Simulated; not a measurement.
# TiSi (Cmmm): a series of runs

Aim: see how the results for TiSi move with the level of theory and the settings. Levels: PBEsol, PBE. Tasks: relaxation of cell and atoms, single point.

Program: an electronic-structure code. These are calculated values, not measurements. Logs are shortened: lines on timing, memory, paths and dates and some standing lists are left out, and cuts for length are marked.

### 1 The structure

It takes space group Cmmm (No. 65, orthorhombic). Conventional cell: a = 3.632 Å, b = 4.235 Å, c = 3.804 Å, α = 90.00°, β = 90.00°, γ = 90.00°. Around Ti (site symmetry mmm) lie 8 Si at 2.63 to 2.85 Å and 4 Ti at 2.79 Å. Around Si (site symmetry mmm) lie 8 Ti at 2.63 to 2.85 Å and 4 Si at 2.79 Å.

The cell comes from a database or a generator and needn't be the stable form of this composition.

### 2 Relaxation of cell and atoms, PBEsol, target pressure 10 GPa, at which the enthalpy is minimised

input.yaml reads:

```yaml
crystal:
  lattice:
    - [1.816178, -2.117624, 0.0]
    - [1.816178, 2.117624, 0.0]
    - [0.0, 0.0, 3.803934]
  atoms:
    - { symbol: Ti, position: [0.5, 0.5, 0.0] }
    - { symbol: Si, position: [0.0, 0.0, 0.5] }
kpoints:
  mp_grid: { grid: [10, 10, 7] }
scf:
  occupations: { method: fermi_dirac, width: 0.05 }
hamiltonian:
  xc: pbesol
  pseudopotentials: { kind: all_electron, lapw: { basis_error: 0.001 } }
output:
  forces: true
  stress: true
relax:
  f_tol: 0.02
  max_steps: 60
  cell: { p_target: 10 }
```

Potentials or basis: all-electron LAPW, scalar-relativistic.

Launch:

```bash
$ dft run input.yaml --threads 1 --pin off --max-ram 3072MiB --backend cpu --events-out ev --progress --plain --runs-dir out
```

Output:

```text
Warning: RAYON_NUM_THREADS=1 ignored (pool sized by the plan → 1); use --threads N
The last accepted step is kept in <dir> (removed where the run ends without a failure and the disk answers)
LAPW: plane waves up to 8.144 Å⁻¹, error target 1.0e-3 eV per atom; small_component_spin mean_spin; Si in spheres of 1.198 Å, 12 of its electrons in bands, Dirac shells []; Ti in spheres of 1.353 Å, 12 of its electrons in bands, Dirac shells [] (how accurate: hamiltonian.pseudopotentials.lapw.basis_error, Limitations)
Engine: dft, aarch64-unknown-linux-gnu
Pseudopotentials: kind: all_electron
Pseudopotential: Ti, LAPW, valence charge 12, lapw/all_electron/scalar/gaussian/Ti, Koelling and Harmon's equation, gaussian nucleus
Pseudopotential: Si, LAPW, valence charge 12, lapw/all_electron/scalar/gaussian/Si, Koelling and Harmon's equation, gaussian nucleus
Functional definition: PBEsol
  exchange = pbesol_x
  correlation = pbesol_c
Crystal: 2 atoms, lattice volume = 29.260 Å³
Basis set: ecut = 252.69457865168258 eV, 261 PW (Γ), exchange–correlation at level 2
Bands: 16, of which v1, the nominal top of the filled ones, is band 12 counted from 1 (11 counted from 0)
Symmetry: 8 space group operations
Space group: Cmmm (ITA 65), of the structure as read, at distance tolerance 3.1e-5 Å
k-points: 124 of 700
Non-local potential: Ti, projectors of the file, none
Non-local potential: Si, projectors of the file, none
Initial density: superposition of atomic densities (chi_scale 0.1, normalization cell, long waves kept (reshape's long-wave potential 0.00 eV rms))
Initial wavefunctions: plane waves of lowest kinetic energy (no species holds an atomic orbital)
Functional: x = pbesol(κ = 0.804, μ = 0.12345679012345678), c = pbesol(β = 0.046)
iter 1 solved again at ethr=8.34e-4 eV; its pass at ethr=1.00e-1 eV (dr2=2.00e-1 eV) is discarded
SCF iter   1: F=—  HF=-31086.960448 eV  |F-HF|=—  |Δ(HF+E_count)|=         —  Δρ=2.51e-2  dr2=2.00e-1  ethr=8.34e-4  ⟨swp⟩=2.5  Hψ=13913  notcnv=0
preconditioner: auto → none  [metal: Δε(μ)=0.021 eV  Ē_g=6.355 eV  σ=0.050 eV  W_gap=0.11  n_scr=6 (ndim 8)  ℏωp=19.4 eV  f_vac=0.000  D(μ)=1.23/eV (n_scr^D=6)  sad-step TF]
SCF iter   2: F=—  HF=-31086.842386 eV  |F-HF|=—  |Δ(HF+E_count)|=   1.18e-1  Δρ=1.79e-2  dr2=2.22e-1  ethr=8.34e-4  ⟨swp⟩=2.6  Hψ=6266  notcnv=0
SCF iter   3: F=—  HF=-31086.836689 eV  |F-HF|=—  |Δ(HF+E_count)|=   5.70e-3  Δρ=1.60e-2  dr2=1.63e-1  ethr=8.34e-4  ⟨swp⟩=3.0  Hψ=6940  notcnv=0
iter 4 solved again at ethr=1.48e-5 eV; its pass at ethr=6.79e-4 eV (dr2=3.54e-3 eV) is discarded
SCF iter   4: F=—  HF=-31086.774185 eV  |F-HF|=—  |Δ(HF+E_count)|=   6.25e-2  Δρ=3.54e-3  dr2=3.53e-3  ethr=1.48e-5  ⟨swp⟩=2.0  Hψ=10191  notcnv=0
SCF iter   5: F=—  HF=-31086.773897 eV  |F-HF|=—  |Δ(HF+E_count)|=         —  Δρ=5.81e-4  dr2=2.57e-4  ethr=1.47e-5  ⟨swp⟩=2.0  Hψ=5689  notcnv=0
the basis was enlarged: its passes take 278.3 KiB over the memory plan, 1 of 1 planned eigensolver slots
SCF iter   6: F=—  HF=-31086.773798 eV  |F-HF|=—  |Δ(HF+E_count)|=   9.85e-5  Δρ=7.60e-5  dr2=2.74e-6  ethr=1.07e-6  ⟨swp⟩=2.1  Hψ=5697  notcnv=0
SCF iter   7: F=-31086.773797 eV  HF=-31086.773797 eV  |F-HF|=1.05e-7  |Δ(HF+E_count)|=   1.08e-6  Δρ=1.15e-5  dr2=9.06e-8  ethr=1.14e-8  ⟨swp⟩=3.0  Hψ=5955  notcnv=0
SCF 1 converged in 7 iterations: F = -31086.773797 eV  dr2 = 9.06e-8
relax step   1: F+E_penalty+E_count = -31086.77379706 eV  Δ(F+E_penalty+E_count) = +0.000e0 eV  max|allowed force component| = 0.000e0 eV/Å  Δτ_max = 0.0000 Å  P = -4.316 GPa  Ω = 29.260 Å³  (7 SCF iters, accepted)
Crystal: 2 atoms, lattice volume = 26.070 Å³
Basis set: ecut = 272.9079871395474 eV, 261 PW (Γ), exchange–correlation at level 2
Initial density: handed on by an earlier stage of this run
Initial wavefunctions: those handed on with the density
iter 1 solved again at ethr=4.71e-5 eV; its pass at ethr=1.00e-1 eV (dr2=1.13e-2 eV) is discarded
SCF iter   1: F=—  HF=-31086.703057 eV  |F-HF|=—  |Δ(HF+E_count)|=         —  Δρ=4.43e-3  dr2=1.09e-2  ethr=4.71e-5  ⟨swp⟩=3.5  Hψ=11345  notcnv=0
preconditioner: auto → none  [metal: Δε(μ)=0.017 eV  Ē_g=6.752 eV  σ=0.050 eV  W_gap=0.08  n_scr=6 (ndim 8)  ℏωp=20.6 eV  f_vac=0.000  D(μ)=0.97/eV (n_scr^D=6)]
SCF iter   2: F=—  HF=-31086.703726 eV  |F-HF|=—  |Δ(HF+E_count)|=   6.69e-4  Δρ=4.08e-3  dr2=1.03e-2  ethr=4.53e-5  ⟨swp⟩=3.0  Hψ=6431  notcnv=0
iter 3 solved again at ethr=7.78e-7 eV; its pass at ethr=4.29e-5 eV (dr2=1.87e-4 eV) is discarded
SCF iter   3: F=—  HF=-31086.699440 eV  |F-HF|=—  |Δ(HF+E_count)|=   4.29e-3  Δρ=9.60e-4  dr2=1.87e-4  ethr=7.78e-7  ⟨swp⟩=2.1  Hψ=9792  notcnv=0
SCF iter   4: F=—  HF=-31086.699375 eV  |F-HF|=—  |Δ(HF+E_count)|=   6.50e-5  Δρ=7.16e-5  dr2=7.74e-7  ethr=7.78e-7  ⟨swp⟩=2.1  Hψ=5628  notcnv=0
SCF iter   5: F=-31086.699376 eV  HF=-31086.699376 eV  |F-HF|=8.83e-9  |Δ(HF+E_count)|=   1.98e-7  Δρ=1.42e-5  dr2=2.36e-8  ethr=3.23e-9  ⟨swp⟩=2.9  Hψ=5923  notcnv=0
SCF 2 converged in 5 iterations: F = -31086.699376 eV  dr2 = 2.36e-8
relax step   2: F+E_penalty+E_count = -31086.69937561 eV  Δ(F+E_penalty+E_count) = +7.442e-2 eV  max|allowed force component| = 0.000e0 eV/Å  Δτ_max = 0.0000 Å  P = +13.926 GPa  Ω = 26.070 Å³  (5 SCF iters, accepted)
Crystal: 2 atoms, lattice volume = 26.594 Å³
Basis set: ecut = 269.31260154055946 eV, 261 PW (Γ), exchange–correlation at level 2
iter 1 solved again at ethr=9.99e-7 eV; its pass at ethr=1.00e-1 eV (dr2=2.40e-4 eV) is discarded
SCF iter   1: F=—  HF=-31086.741188 eV  |F-HF|=—  |Δ(HF+E_count)|=         —  Δρ=7.84e-4  dr2=2.33e-4  ethr=9.99e-7  ⟨swp⟩=4.0  Hψ=12863  notcnv=0
preconditioner: auto → none  [metal: Δε(μ)=0.013 eV  Ē_g=6.692 eV  σ=0.050 eV  W_gap=0.07  n_scr=6 (ndim 8)  ℏωp=20.4 eV  f_vac=0.000  D(μ)=0.90/eV (n_scr^D=6)]
SCF iter   2: F=—  HF=-31086.741119 eV  |F-HF|=—  |Δ(HF+E_count)|=   6.92e-5  Δρ=3.86e-4  dr2=7.30e-5  ethr=9.70e-7  ⟨swp⟩=2.8  Hψ=5759  notcnv=0
SCF iter   3: F=—  HF=-31086.741102 eV  |F-HF|=—  |Δ(HF+E_count)|=   1.74e-5  Δρ=2.46e-4  dr2=2.82e-5  ethr=3.04e-7  ⟨swp⟩=2.6  Hψ=5717  notcnv=0
SCF iter   4: F=—  HF=-31086.741093 eV  |F-HF|=—  |Δ(HF+E_count)|=   9.28e-6  Δρ=1.01e-4  dr2=4.00e-6  ethr=1.17e-7  ⟨swp⟩=2.0  Hψ=5619  notcnv=0
iter 5 solved again at ethr=7.03e-10 eV; its pass at ethr=1.67e-8 eV (dr2=1.69e-7 eV) is discarded
SCF iter   5: F=—  HF=-31086.741091 eV  |F-HF|=—  |Δ(HF+E_count)|=   1.10e-6  Δρ=2.25e-5  dr2=1.68e-7  ethr=7.03e-10  ⟨swp⟩=2.0  Hψ=9624  notcnv=0
SCF iter   6: F=-31086.741091 eV  HF=-31086.741091 eV  |F-HF|=1.70e-9  |Δ(HF+E_count)|=   3.55e-8  Δρ=2.44e-6  dr2=1.59e-9  ethr=6.99e-10  ⟨swp⟩=2.0  Hψ=5623  notcnv=0
SCF 3 converged in 6 iterations: F = -31086.741091 eV  dr2 = 1.59e-9
relax step   3: F+E_penalty+E_count = -31086.74109146 eV  Δ(F+E_penalty+E_count) = -4.172e-2 eV  max|allowed force component| = 5.916e-31 eV/Å  Δτ_max = 0.0000 Å  P = +9.746 GPa  Ω = 26.594 Å³  (6 SCF iters, accepted)
Crystal: 2 atoms, lattice volume = 26.540 Å³
Basis set: ecut = 269.6728510569156 eV, 261 PW (Γ), exchange–correlation at level 2
iter 1 solved again at ethr=6.03e-7 eV; its pass at ethr=1.00e-1 eV (dr2=1.45e-4 eV) is discarded
SCF iter   1: F=—  HF=-31086.738595 eV  |F-HF|=—  |Δ(HF+E_count)|=         —  Δρ=6.60e-4  dr2=1.65e-4  ethr=6.03e-7  ⟨swp⟩=4.0  Hψ=12478  notcnv=0
preconditioner: auto → none  [metal: Δε(μ)=0.023 eV  Ē_g=6.705 eV  σ=0.050 eV  W_gap=0.12  n_scr=6 (ndim 8)  ℏωp=20.4 eV  f_vac=0.000  D(μ)=0.91/eV (n_scr^D=6)]
SCF iter   2: F=—  HF=-31086.738585 eV  |F-HF|=—  |Δ(HF+E_count)|=   1.02e-5  Δρ=4.34e-4  dr2=1.05e-4  ethr=6.03e-7  ⟨swp⟩=3.0  Hψ=5870  notcnv=0
SCF iter   3: F=—  HF=-31086.738547 eV  |F-HF|=—  |Δ(HF+E_count)|=   3.79e-5  Δρ=2.05e-4  dr2=1.11e-5  ethr=4.39e-7  ⟨swp⟩=2.2  Hψ=5644  notcnv=0
iter 4 solved again at ethr=1.54e-9 eV; its pass at ethr=4.61e-8 eV (dr2=3.69e-7 eV) is discarded
SCF iter   4: F=—  HF=-31086.738544 eV  |F-HF|=—  |Δ(HF+E_count)|=   3.12e-6  Δρ=4.33e-5  dr2=3.64e-7  ethr=1.54e-9  ⟨swp⟩=2.0  Hψ=9622  notcnv=0
SCF iter   5: F=-31086.738544 eV  HF=-31086.738544 eV  |F-HF|=1.29e-9  |Δ(HF+E_count)|=   5.29e-8  Δρ=6.46e-6  dr2=4.28e-9  ethr=1.52e-9  ⟨swp⟩=2.0  Hψ=5618  notcnv=0
SCF 4 converged in 5 iterations: F = -31086.738544 eV  dr2 = 4.28e-9
relax step   4: F+E_penalty+E_count = -31086.73854412 eV  Δ(F+E_penalty+E_count) = +2.547e-3 eV  max|allowed force component| = 4.930e-32 eV/Å  Δτ_max = 0.0000 Å  P = +9.964 GPa  Ω = 26.540 Å³  (5 SCF iters, accepted)
Crystal: 2 atoms, lattice volume = 26.528 Å³
Basis set: ecut = 269.75644341428625 eV, 261 PW (Γ), exchange–correlation at level 2
iter 1 solved again at ethr=3.71e-8 eV; its pass at ethr=1.00e-1 eV (dr2=8.92e-6 eV) is discarded
SCF iter   1: F=—  HF=-31086.737899 eV  |F-HF|=—  |Δ(HF+E_count)|=         —  Δρ=2.61e-4  dr2=1.43e-5  ethr=3.71e-8  ⟨swp⟩=5.0  Hψ=13072  notcnv=0
preconditioner: auto → none  [metal: Δε(μ)=0.035 eV  Ē_g=6.710 eV  σ=0.050 eV  W_gap=0.17  n_scr=6 (ndim 8)  ℏωp=20.4 eV  f_vac=0.000  D(μ)=0.93/eV (n_scr^D=6)]
SCF iter   2: F=—  HF=-31086.737897 eV  |F-HF|=—  |Δ(HF+E_count)|=   2.14e-6  Δρ=1.30e-4  dr2=5.35e-6  ethr=3.71e-8  ⟨swp⟩=2.3  Hψ=5657  notcnv=0
SCF iter   3: F=—  HF=-31086.737897 eV  |F-HF|=—  |Δ(HF+E_count)|=   1.86e-8  Δρ=9.51e-5  dr2=4.56e-6  ethr=2.23e-8  ⟨swp⟩=2.8  Hψ=5799  notcnv=0
iter 4 solved again at ethr=3.69e-11 eV; its pass at ethr=1.90e-8 eV (dr2=8.86e-9 eV) is discarded
SCF iter   4: F=-31086.737895 eV  HF=-31086.737895 eV  |F-HF|=1.40e-9  |Δ(HF+E_count)|=   1.70e-6  Δρ=8.32e-6  dr2=9.10e-9  ethr=3.69e-11  ⟨swp⟩=3.0  Hψ=10093  notcnv=0
SCF 5 converged in 4 iterations: F = -31086.737895 eV  dr2 = 9.10e-9
relax step   5: F+E_penalty+E_count = -31086.73789484 eV  Δ(F+E_penalty+E_count) = +6.493e-4 eV  max|allowed force component| = 0.000e0 eV/Å  Δτ_max = 0.0000 Å  P = +10.005 GPa  Ω = 26.528 Å³  (4 SCF iters, accepted)
Basis set: ecut = 269.75644341428625 eV, 271 PW (Γ), exchange–correlation at level 2
iter 1 solved again at ethr=1.01e-10 eV; its pass at ethr=1.00e-1 eV (dr2=2.42e-8 eV) is discarded
SCF iter   1: F=—  HF=-31086.737901 eV  |F-HF|=—  |Δ(HF+E_count)|=         —  Δρ=1.33e-5  dr2=1.10e-8  ethr=1.01e-10  ⟨swp⟩=5.6  Hψ=16427  notcnv=0  reapply=91
preconditioner: auto → none  [metal: Δε(μ)=0.034 eV  Ē_g=6.711 eV  σ=0.050 eV  W_gap=0.17  n_scr=6 (ndim 8)  ℏωp=20.4 eV  f_vac=0.000  D(μ)=0.93/eV (n_scr^D=6)]
SCF iter   2: F=-31086.737901 eV  HF=-31086.737901 eV  |F-HF|=7.67e-9  |Δ(HF+E_count)|=   1.97e-8  Δρ=6.52e-6  dr2=2.42e-9  ethr=4.58e-11  ⟨swp⟩=2.0  Hψ=5618  notcnv=0
SCF 6 converged in 2 iterations: F = -31086.737901 eV  dr2 = 2.42e-9
relax step   6: F+E_penalty+E_count = -31086.73790071 eV  Δ(F+E_penalty+E_count) = -5.869e-6 eV  max|allowed force component| = 0.000e0 eV/Å  Δτ_max = 0.0000 Å  P = +10.005 GPa  Ω = 26.528 Å³  stress off target by 2.29e-2 GPa  SCF on the basis re-selected at this cell (its energy is not comparable with the rows above)  (2 SCF iters)
basis re-selected at this cell: Δ(F+E_penalty+E_count) = -5.869e-6 eV, ΔP = -0.000 GPa vs the last step (what re-selecting the basis moved, after the strain that the cell walked since its last selection, with what the two solves' SCF thresholds leave and, on support functions, any second-order correction that the steps lacked; it is no measure of the basis error at this ecutwfc). The dense FFT grid was sized anew with the basis: this SCF ran on 16×16×24 points, the steps before it on 16×16×20, so part of this shift can come from that change (see relax.cell in the input reference). This SCF's stress stands 2.29e-2 GPa from its target on what of the cell is left free (relax.cell.stress_tol is 5.00e-2 GPa) and its largest allowed force component is 0.00e0 eV/Å (relax.f_tol is 2.00e-2 eV/Å): within both
SCF converged after 2 iterations
Free energy (F): -31086.737901 eV
Harris-Foulkes:  -31086.737901 eV  (|F-HF|=7.67e-9)
Internal energy: -31086.730237 eV  (E = F + TS)
E sigma→0 (E₀):  -31086.734069 eV
Entropy (-TS):   -0.007664 eV (-3.832 meV/atom)
Fermi energy:    16.098053 eV
--- Per-component energies (eV) ---
  E_band       = -762.750641
  E_kinetic    = 31332.446748
  E_xc         = -1679.514128
  E_electrostatic = -60739.662858  (all electrons and nuclei)
  E_smearing   = -0.007664  (= −TS)
  E_closure    = 0.000000  (closes the sum)
  E_atoms      = -31072.565870  (free atoms, spherical and without spin; not in F)
  Σ components = -31086.737901   (vs F -31086.737901, Δ=0.00e0)
  Basis errors (estimates in eV, not in F): energy 1.4e-4 per atom: plane waves 1.1e-4 (5.7e-5 summed), levels above the bands 2.2e-23, relativity 5.4e-9, radial functions 3.5e-5, core shells 4.6e-7; eigenvalues (radial functions only) 5.5e-7; not estimated: angular momenta, meshes, grids; target (lapw.basis_error) 1.0e-3; muffin-tin radii Si 1.159 Å, Ti 1.310 Å
--- Forces (eV/Å), atoms counted from 1 ---
  atom   1  Ti     0.00000000     0.00000000     0.00000000
  atom   2  Si     0.00000000     0.00000000     0.00000000
  max |Σ_I F_I| component: 0.00e0 eV/Å
--- Stress (GPa, compression-positive) ---
       10.022939      -0.000000       0.000000
       -0.000000       9.987848       0.000000
        0.000000       0.000000      10.003541
  P = ⅓ Tr σ = 10.0048 GPa (100.048 kbar)
--- Relaxed structure (5 steps of the walk, 5 accepted, 1 SCFs on fresh bases) ---
  F+E_penalty+E_count = -31086.73790071 eV   max|allowed force component| = 0.000e0 eV/Å   (the final SCF, on the basis selected at the relaxed cell)
  cell:  # Å, volume = 26.5281 Å³
    - [1.7665518801558038, -2.0010790844426714, 0.0]
    - [1.7665518801558038, 2.0010790844426714, 0.0]
    - [0.0, 0.0, 3.7521978598868313]
  atoms:
    - { symbol: Ti, position: [0.5, 0.5, 0.0] }
    - { symbol: Si, position: [2.1229314916803875e-34, 2.1229314916803875e-34, 0.5] }
```

Wall time 58 s (1 thread of Arm Neoverse V1, shared host); peak memory 0.41 GiB.

What came out:

| Quantity | Value |
| --- | --- |
| Free energy | -31086.7379 eV |
| Relaxed volume | 13.26 Å³/atom |
| Relaxed cell | a = 2.669 Å, b = 2.669 Å, c = 3.752 Å, α = 90.00°, β = 90.00°, γ = 97.12° |
| Space group after relaxing (to 0.05 Å) | Cmmm (No. 65) |
| Energy change on relaxing (the enthalpy is what falls) | +17.9 meV/atom |
| Ionic steps | 6 |
| Pressure after relaxing | 10.0 GPa |

The path:
```
step  energy change (eV)  largest force (eV/Å)  volume (Å³)
   1              0.0000                0.0000        29.26
   2              0.0744                0.0000        26.07
   3              0.0327                0.0000        26.59
   4              0.0353                0.0000        26.54
   5              0.0359                0.0000        26.53
   6              0.0359                0.0000        26.53
```

Final structure:
```xyz
2
Lattice="1.7666 -2.0011 0.0000 1.7666 2.0011 0.0000 0.0000 0.0000 3.7522" Properties=species:S:1:pos:R:3 pbc="T T T"
Ti    1.7666    0.0000    0.0000
Si    0.0000    0.0000    1.8761
```

### 3 Relaxation of cell and atoms, PBEsol, target pressure 20 GPa, at which the enthalpy is minimised

input.yaml: that of step 2 with these lines changed.

```diff
@@ -21,2 +21,2 @@
   max_steps: 60
-  cell: { p_target: 10 }
+  cell: { p_target: 20 }
```

Potentials or basis: all-electron LAPW, scalar-relativistic.

Launch:

```bash
$ dft run input.yaml --threads 1 --pin off --max-ram 3072MiB --backend cpu --events-out ev --progress --plain --runs-dir out
```

Wall time 62 s (1 thread of Arm Neoverse V1, shared host); peak memory 0.41 GiB.

It converged, with:

```
Free energy                                            : -31086.6212 eV
Relaxed volume                                         : 12.63 Å³/atom
Relaxed cell                                           : a = 2.620 Å, b = 2.620 Å, c = 3.706 Å, α = 90.00°, β = 90.00°, γ = 96.63°
Space group after relaxing (to 0.05 Å)                 : Cmmm (No. 65)
Energy change on relaxing (the enthalpy is what falls) : +76.3 meV/atom
Ionic steps                                            : 7
Pressure after relaxing                                : 20.0 GPa
```

Step by step:
```tsv
step	energy change (eV)	largest force (eV/Å)	volume (Å³)
1	0.0000	0.0000	29.26
2	0.1119	0.0000	25.72
3	0.1717	0.0000	25.13
4	0.1556	0.0000	25.24
5	0.1526	0.0000	25.27
6	0.1526	0.0000	25.27
7	0.1526	0.0000	25.27
```

Final structure:
```
Ti Si
1.0
     1.74222   -1.95644    0.00000
     1.74222    1.95644    0.00000
     0.00000    0.00000    3.70617
Ti Si
1 1
Direct
  0.50000 0.50000 0.00000
  0.00000 0.00000 0.50000
```

### 4 Relaxation of cell and atoms, PBEsol, target pressure 30 GPa, at which the enthalpy is minimised

input.yaml: that of step 3 with these lines changed.

```diff
@@ -21,2 +21,2 @@
   max_steps: 60
-  cell: { p_target: 20 }
+  cell: { p_target: 30 }
```

Launch:

```bash
$ dft run input.yaml --threads 1 --pin off --max-ram 3072MiB --backend cpu --events-out ev --progress --plain --runs-dir out
```

It took 74 s on 1 thread of Arm Neoverse V1, shared host; peak memory 0.41 GiB.

It converged, with:

```yaml
Free_energy: -31086.4582 eV
Relaxed_volume: 12.11 Å³/atom
Relaxed_cell: a = 2.576 Å, b = 2.576 Å, c = 3.669 Å, α = 90.00°, β = 90.00°, γ = 95.94°
Space_group_after_relaxing_to_0.05_Å: Cmmm (No. 65)
Energy_change_on_relaxing_the_enthalpy_is_what_falls: +157.8 meV/atom
Ionic_steps: 8
Pressure_after_relaxing: 30.0 GPa
```

Step by step:
| step | energy change (eV) | largest force (eV/Å) | volume (Å³) |
| --- | --- | --- | --- |
| 1 | 0.0000 | 0.0000 | 29.26 |
| 2 | 0.1360 | 0.0000 | 25.52 |
| 3 | 0.3948 | 0.0000 | 23.83 |
| 4 | 0.3144 | 0.0000 | 24.23 |
| 5 | 0.3137 | 0.0000 | 24.23 |
| 6 | 0.3151 | 0.0000 | 24.22 |
| 7 | 0.3156 | 0.0000 | 24.22 |
| 8 | 0.3156 | 0.0000 | 24.22 |

Final structure:
```
Ti Si
1.0
     1.72476   -1.91349    0.00000
     1.72476    1.91349    0.00000
     0.00000    0.00000    3.66880
Ti Si
1 1
Direct
  0.50000 0.50000 0.00000
  0.00000 0.00000 0.50000
```

Caveat: the volume moved by over 15 %.

### 5 Single point, PBE

input.yaml: that of step 4 with these lines changed.

```diff
@@ -11,5 +11,5 @@
 scf:
-  occupations: { method: fermi_dirac, width: 0.05 }
+  occupations: { method: gaussian, width: 0.1 }
 hamiltonian:
-  xc: pbesol
+  xc: pbe
   pseudopotentials: { kind: all_electron, lapw: { basis_error: 0.001 } }
@@ -18,5 +18,2 @@
   stress: true
-relax:
-  f_tol: 0.02
-  max_steps: 60
-  cell: { p_target: 30 }
+  eigenvalues: true
```

Launch:

```bash
$ dft run input.yaml --threads 1 --pin off --max-ram 3072MiB --backend cpu --events-out ev --progress --plain --runs-dir out
```

It took 15 s on 1 thread of Arm Neoverse V1, shared host; peak memory 0.38 GiB.

The run converged. Its results:

| Item | Value |
| --- | --- |
| Free energy | -31126.6703 eV |
| Pressure | 0.0 GPa |
| Band gap on the k mesh | none (metal or under the smearing width) |

Stress tensor (GPa, compression positive):
```
-0.34  0.00  0.00
 0.00 -0.07  0.00
 0.00  0.00  0.53
```

Levels at points of the mesh, in eV from the Fermi level:
```
             k point  band 8  band 9  band 10  band 11  band 12  band 13  band 14  band 15  band 16
  (0.00, 0.00, 0.00)  -32.55  -11.68    -2.36    -1.64    -1.10     1.70     2.37     2.94     5.21
 (0.00, -0.50, 0.00)  -32.56   -7.60    -6.28    -2.81    -0.80     1.70     2.37     4.26     4.82
(-0.50, -0.50, 0.00)  -32.93   -5.77    -3.71    -1.48    -1.22    -0.81    -0.27     2.89     3.17
```

### 6 The runs side by side

| task | level | cell | cutoff (eV) | smearing | pressure (GPa) |
| --- | --- | --- | --- | --- | --- |
| relaxation of cell and atoms | PBEsol | relaxed to 10 GPa | - | fermi-dirac 0.05 eV | 10.0 |
| relaxation of cell and atoms | PBEsol | relaxed to 20 GPa | - | fermi-dirac 0.05 eV | 20.0 |
| relaxation of cell and atoms | PBEsol | relaxed to 30 GPa | - | fermi-dirac 0.05 eV | 30.0 |
| single point | PBE | as given | 240 | gaussian 0.1 eV | 0.0 |

Alike in all rows: potentials or basis all-electron LAPW, scalar-relativistic; no spin polarisation; k mesh 10 × 10 × 7; basis error allowed 0.001 eV/atom.

Caveats: the volume moved by over 15 % (some runs).

Compare energies only between runs with the same functional and basis.
